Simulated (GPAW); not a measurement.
# TiAu (Pm-3m) in GPAW: single point with PBE

Aim: the single point of TiAu with PBE.

All numbers are computed with GPAW 26.7.0; they aren't measurements. Logs are shortened: lines on timing, memory, paths and dates and some standing lists are left out, and cuts for length are marked. The log counts tension as positive stress, the text compression.

### 1 The structure

The structure is cubic, space group Pm-3m (No. 221). Conventional cell: a = 3.254 Å, b = 3.254 Å, c = 3.254 Å, α = 90.00°, β = 90.00°, γ = 90.00°. Around Au (site symmetry m-3m) lie 8 Ti at 2.82 Å. Ti (site symmetry m-3m) has 8 Au at 2.82 Å as nearest neighbours.

Measurements of this composition are mostly on another form, of space group No. 51.

### 2 Single point, PBE

File run.py:

```python
from ase.io import read
from gpaw import PW
from gpaw.dft import DFT

atoms = read('TiAu.xyz')

dft = DFT(atoms,
          mode=PW(600),
          xc='PBE',
          kpts={'size': (8, 8, 8), 'gamma': True},
          occupations={'name': 'fermi-dirac', 'width': 0.05},
          nbands=24,
          convergence={'density': 1e-05, 'energy': 1e-05},
          maxiter=150,
          txt='gpaw.txt')
print(f'Energy: {dft.calculate_energy():.6f} eV')
print('Forces (eV/A):')
print(dft.calculate_forces().round(4))
print('Stress (eV/A^3):', dft.calculate_stress().round(6))
dft.write_gpw_file('gs.gpw')
```

File TiAu.xyz:

```xyz
2
Lattice="3.2540000000 0.0000000000 0.0000000000 0.0000000000 3.2540000000 0.0000000000 0.0000000000 0.0000000000 3.2540000000" Properties=species:S:1:pos:R:3 pbc="T T T"
Au     0.0000000000      0.0000000000      0.0000000000
Ti     1.6270000000      1.6270000000      1.6270000000
```

Potentials or basis: GPAW PAW data sets (gpaw-data 1.2.1), pw.

On the command line:

```
OMP_NUM_THREADS=1 python run.py
```

gpaw.txt:

```text
Diagonalizing LCAO Hamiltonian
Converting LCAO to pw mode
   .-------.
  /|       |
 * |       |
 | |  Ti   |
 | .-------.
 |/       /
 Au------*

Atoms  # Å, Bohr magnetons
|   | symbol |        x |        y |        z |    initial magnetic moments |
|---|--------|----------|----------|----------|-----------------------------|
| 0 |     Au | 0.000000 | 0.000000 | 0.000000 | ( 0.0000,  0.0000,  0.0000) |
| 1 |     Ti | 1.627000 | 1.627000 | 1.627000 | ( 0.0000,  0.0000,  0.0000) |

Unit cell  # Å
| periodic |        x |        y |        z |  lengths |    angles |
|----------|----------|----------|----------|----------|-----------|
|      yes | 3.254000 | 0.000000 | 0.000000 | 3.254000 | 90.000000 |
|      yes | 0.000000 | 3.254000 | 0.000000 | 3.254000 | 90.000000 |
|      yes | 0.000000 | 0.000000 | 3.254000 | 3.254000 | 90.000000 |

Number of symmetries: 48
Symmetry operations  # r_c * U_cc + t_c -> r_c
|    | kind |            matrix            |
|----|------|------------------------------|
|  0 |  E   |  1, 0, 0,  0, 1, 0,  0, 0, 1 |
|  1 |  σ   |  1, 0, 0,  0, 1, 0,  0, 0,-1 |
|  2 |  σ   |  1, 0, 0,  0, 0, 1,  0, 1, 0 |
|  3 |  C4  |  1, 0, 0,  0, 0, 1,  0,-1, 0 |
|  4 |  C4  |  1, 0, 0,  0, 0,-1,  0, 1, 0 |
|  5 |  σ   |  1, 0, 0,  0, 0,-1,  0,-1, 0 |
|  6 |  σ   |  1, 0, 0,  0,-1, 0,  0, 0, 1 |
|  7 |  C2  |  1, 0, 0,  0,-1, 0,  0, 0,-1 |
|  8 |  σ   |  0, 1, 0,  1, 0, 0,  0, 0, 1 |
|  9 |  C2  |  0, 1, 0,  1, 0, 0,  0, 0,-1 |
| 10 |  C3  |  0, 1, 0,  0, 0, 1,  1, 0, 0 |
| 11 |  S6  |  0, 1, 0,  0, 0, 1, -1, 0, 0 |
| 12 |  S6  |  0, 1, 0,  0, 0,-1,  1, 0, 0 |
| 13 |  C3  |  0, 1, 0,  0, 0,-1, -1, 0, 0 |
| 14 |  C4  |  0, 1, 0, -1, 0, 0,  0, 0, 1 |
| 15 |  S4  |  0, 1, 0, -1, 0, 0,  0, 0,-1 |
| 16 |  C3  |  0, 0, 1,  1, 0, 0,  0, 1, 0 |
| 17 |  S6  |  0, 0, 1,  1, 0, 0,  0,-1, 0 |
| 18 |  σ   |  0, 0, 1,  0, 1, 0,  1, 0, 0 |
| 19 |  C4  |  0, 0, 1,  0, 1, 0, -1, 0, 0 |
| 20 |  C2  |  0, 0, 1,  0,-1, 0,  1, 0, 0 |
| 21 |  S4  |  0, 0, 1,  0,-1, 0, -1, 0, 0 |
| 22 |  S6  |  0, 0, 1, -1, 0, 0,  0, 1, 0 |
| 23 |  C3  |  0, 0, 1, -1, 0, 0,  0,-1, 0 |
| 24 |  S6  |  0, 0,-1,  1, 0, 0,  0, 1, 0 |
| 25 |  C3  |  0, 0,-1,  1, 0, 0,  0,-1, 0 |
| 26 |  C4  |  0, 0,-1,  0, 1, 0,  1, 0, 0 |
| 27 |  σ   |  0, 0,-1,  0, 1, 0, -1, 0, 0 |
| 28 |  S4  |  0, 0,-1,  0,-1, 0,  1, 0, 0 |
| 29 |  C2  |  0, 0,-1,  0,-1, 0, -1, 0, 0 |
| 30 |  C3  |  0, 0,-1, -1, 0, 0,  0, 1, 0 |
| 31 |  S6  |  0, 0,-1, -1, 0, 0,  0,-1, 0 |
| 32 |  C4  |  0,-1, 0,  1, 0, 0,  0, 0, 1 |
| 33 |  S4  |  0,-1, 0,  1, 0, 0,  0, 0,-1 |
| 34 |  S6  |  0,-1, 0,  0, 0, 1,  1, 0, 0 |
| 35 |  C3  |  0,-1, 0,  0, 0, 1, -1, 0, 0 |
| 36 |  C3  |  0,-1, 0,  0, 0,-1,  1, 0, 0 |
| 37 |  S6  |  0,-1, 0,  0, 0,-1, -1, 0, 0 |
| 38 |  σ   |  0,-1, 0, -1, 0, 0,  0, 0, 1 |
| 39 |  C2  |  0,-1, 0, -1, 0, 0,  0, 0,-1 |
| 40 |  σ   | -1, 0, 0,  0, 1, 0,  0, 0, 1 |
| 41 |  C2  | -1, 0, 0,  0, 1, 0,  0, 0,-1 |
| 42 |  C2  | -1, 0, 0,  0, 0, 1,  0, 1, 0 |
| 43 |  S4  | -1, 0, 0,  0, 0, 1,  0,-1, 0 |
| 44 |  S4  | -1, 0, 0,  0, 0,-1,  0, 1, 0 |
| 45 |  C2  | -1, 0, 0,  0, 0,-1,  0,-1, 0 |
| 46 |  C2  | -1, 0, 0,  0,-1, 0,  0, 0, 1 |
| 47 |  i   | -1, 0, 0,  0,-1, 0,  0, 0,-1 |

BZ-sampling:
  Number of BZ points: 512
  Number of IBZ points: 35

  Monkhorst-Pack size: [8, 8, 8]
  Monkhorst-Pack shift: [0.0625, 0.0625, 0.0625]

K-points  # in reciprocal-cell coordinates
|     |                                coordinates |     weight |
|-----|--------------------------------------------|------------|
|   0 | (  0.00000000,   0.00000000,   0.00000000) | 0.00195312 |
|   1 | (  0.12500000,   0.00000000,   0.00000000) | 0.01171875 |
|   2 | (  0.12500000,   0.12500000,   0.00000000) | 0.02343750 |
|   3 | (  0.12500000,   0.12500000,   0.12500000) | 0.01562500 |
|   4 | (  0.25000000,   0.00000000,   0.00000000) | 0.01171875 |
|   5 | (  0.25000000,   0.12500000,   0.00000000) | 0.04687500 |
|   6 | (  0.25000000,   0.12500000,   0.12500000) | 0.04687500 |
|   7 | (  0.25000000,   0.25000000,   0.00000000) | 0.02343750 |
|   8 | (  0.25000000,   0.25000000,   0.12500000) | 0.04687500 |
|   9 | (  0.25000000,   0.25000000,   0.25000000) | 0.01562500 |
| ... |                                            |            |
|  34 | (  0.50000000,   0.50000000,   0.50000000) | 0.00195312 |

Plane wave coefficients: 1189
Cutoff: 600.0 eV

Spin-components: 1 (collinear spins)
Bands:           24
Projectors:      12
Spin-degeneracy: 2
Datatype:        complex128

Density:
  Valence electrons: 23.0
  Components: 1
  Grid points: [20 20 20]
  Charge: 0.0  # |e|

Potential:
  Grid points: [20 20 20]

species:
  Au:
    name:    Gold
    Z:       79.0
    valence: 11
    core:    68
    charge:  0.0  # [|e|]
    compensation charges:
      type: gauss
      rc: 0.42  # [Å]
      lmax: 2
    cutoffs:
      filter: 2.33  # [Å]
      core: 2.81  # [Å]
    projectors
    | kind |    occ | energy [eV] | rcut [Å] |
    |------|--------|-------------|----------|
    |   6s |  1.000 |      -5.728 |    1.323 |
    |   6p |  0.000 |      -0.775 |    1.323 |
    |   5d | 10.000 |      -6.891 |    1.323 |
    |    s |        |      21.484 |    1.323 |
    |    p |        |      26.436 |    1.323 |
    |    d |        |      20.321 |    1.323 |

    Using partial waves for Au as LCAO basis

  Ti:
    name:    Titanium
    Z:       22.0
    valence: 12
    core:    10
    charge:  0.0  # [|e|]
    compensation charges:
      type: gauss
      rc: 0.38  # [Å]
      lmax: 2
    cutoffs:
      filter: 2.23  # [Å]
      core: 1.02  # [Å]
    projectors
    | kind |    occ | energy [eV] | rcut [Å] |
    |------|--------|-------------|----------|
    |   3s |  2.000 |     -62.623 |    1.270 |
    |   4s |  2.000 |      -4.466 |    1.270 |
    |   3p |  6.000 |     -38.862 |    1.058 |
    |   4p |  0.000 |      -1.466 |    1.058 |
    |   3d |  2.000 |      -4.258 |    1.058 |
    |    d |        |      22.953 |    1.058 |

    Using partial waves for Ti as LCAO basis

Reference energy: -539822.285391  # eV

eigensolver:
  PPCG
  Converge bands: occupied
  niter=2

density mixing:
  MSR1-Mixer
  Pratt-step length: 0.05
  Maximum mixing coefficient: 0.75
  Old densities: 10
  SVD Regularization: 0.005
  Good broyden scale: 1.0
  Trust region scale: 1.0
  Backstep threshold: 4.0
  History deletion threshold: 6.0
  Fourier metric: weight=20.0, sigma=0.015

occupation numbers:
  Fermi-Dirac:
    width: 0.0500  # eV

poisson solver:
  ecut: 4800.0  # eV

xc functional:
  name: PBE with 2 nearest neighbor stencil

convergence criteria:
- Maximum integral of absolute [dens]ity change: 1e-05 electrons / valence electron
- Maximum [total energy] change in last 3 cyles: 1e-05 eV / valence electron
- Maximum integral of absolute [eigenst]ate change: 4e-08 eV^2 / valence electron
maximum number of iterations: 150

SCF iterations
|iter     | |      energy | eigst |  dens |
|---------|-|-------------|-------|-------|
|iter:   1| |  -12.044158 | -0.10 |       |
|iter:   2| |  -11.514888 | -2.41 | -1.00 |
|iter:   3| |  -10.600104 | -1.75 | -1.09 |
|iter:   4| |  -10.474355 | -2.52 | -1.51 |
|iter:   5| |  -10.464597 | -3.66 | -2.03 |
|iter:   6| |  -10.462582 | -3.98 | -2.37 |
|iter:   7| |  -10.462580 | -5.01 | -3.02 |
|iter:   8| |  -10.462583c| -6.23 | -3.66 |
|iter:   9| |  -10.462584c| -7.12 | -4.24 |
|iter:  10| |  -10.462584c| -8.40c| -4.82 |
|iter:  11| |  -10.462584c| -8.89c| -5.28c|
SCF steps: 11
Energy contributions relative to reference atoms: (reference = -539822.285391)

Energy contributions:
  Kinetic:          -9.516563
  Coulomb:           6.358559
  Zero:              0.230249
  External:          0.000000
  Xc:               -7.518025
  Entropy:          -0.033607
  Spinorbit:         0.000000
  ----------------------------
  Free energy:     -10.479387
  Extrapolated:    -10.462584

Forces  # eV/Ang
|        x |        y |        z |
|----------|----------|----------|
| -0.00000 | -0.00000 | -0.00000 |  # Au   0
| -0.00000 |  0.00000 |  0.00000 |  # Ti   1

Stress tensor  # eV/Ang^3
|         x |         y |         z |
|-----------|-----------|-----------|
| -0.009737 |  0.000000 |  0.000000 |
|  0.000000 | -0.009737 |  0.000000 |
|  0.000000 |  0.000000 | -0.009737 |

Writing to gs.gpw (mode='')

  __  _  _
 | _ |_)|_||  |
 |__||  | ||/\| - 26.7.0

Input parameters:
  mode=PW(ecut=600.0),
  convergence={'density': 1e-05, 'energy': 1e-05},
  kpts=MonkhorstPack(size=(8, 8, 8), gamma=True),
  maxiter=150,
  nbands=24,
  occupations=Occupations(name='fermi-dirac', width=0.05),
  xc=XC(name='PBE')
# Writing to gs.gpw (mode='')
```

Run time: 14 s. Hardware: 1 thread of Arm Neoverse V2, shared host; peak memory 0.16 GiB.

Results:

```
Free energy            : -10.4794 eV
Pressure               : 1.6 GPa
Band gap on the k mesh : none (metal or under the smearing width)
```

Levels at points of the mesh, in eV from the Fermi level:
```csv
k point,band 10,band 11,band 12,band 13,band 14,band 15
"(0.00, 0.00, 0.00)",-4.40,0.23,0.23,1.91,1.91,1.91
"(0.50, 0.00, 0.00)",-3.90,-2.45,-0.78,0.25,0.25,1.42
"(0.50, 0.50, 0.00)",-2.10,-0.35,-0.35,0.66,1.89,1.89
"(0.50, 0.50, 0.50)",-1.92,-1.92,-1.92,2.16,2.16,2.38
```

Caveat: with these Cu and Au data sets, volumes or pressures lay over 1.5 % or 2 GPa off other programs in two to four cells of ten.
